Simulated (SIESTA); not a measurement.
Runs of SIESTA 5.4.2 on BaSr. The cell holds a slab with vacuum, 4 atoms: a = 4.278 Å, b = 4.278 Å, c = 25.381 Å, α = 90.00°, β = 90.00°, γ = 108.20°. 

```tsv
potentials or basis	gap on the mesh (eV)	largest force (eV/Å)
PseudoDojo 0.4 standard (PBE files), SZP (energy shift 0.003 Ry; d shell added on Sr, Ba)	none	0.15
PseudoDojo 0.4 standard (PBE files), DZP (energy shift 0.003 Ry; two zetas on semicore shells; d shell added on Sr, Ba)	none	(a)
PseudoDojo 0.4 standard (PBE files), DZDP (energy shift 0.003 Ry; two zetas on semicore shells; d shell added on Sr, Ba)	none	0.15
PseudoDojo 0.4 standard (PBE files), TZP (energy shift 0.003 Ry; two zetas on semicore shells; d shell added on Sr, Ba)	none	0.14
PseudoDojo 0.4 standard (PBE files), TZDP (energy shift 0.003 Ry; two zetas on semicore shells; d shell added on Sr, Ba)	none	0.15
```

Alike in all rows: task single point; level PBE; no spin polarisation; cell as given; k mesh 7 × 7 × 1; smearing fermi-dirac 0.05 eV; grid cutoff 500 Ry; energy shift 0.003 Ry.

Task: Fill in the values left out.

Result: (a) 0.13.

Caveats: the basis of atomic orbitals isn't converged, which shifts pressures, moduli and gaps.

A k mesh can miss the band edges, and the runs leave out spin-orbit coupling on Ba, Sr.

A gap of «none» marks a metal or a gap under the smearing width.

Timing: 5 timed runs behind this (PBE single point; inputs of 4 atoms) took 55 to 87 s of wall time each (median 67 s), on one thread of Arm Neoverse V1. Launch command of the longest: `siesta BaSr.fdf > BaSr.out 2>&1`. The hosts were shared, so the times are rough.
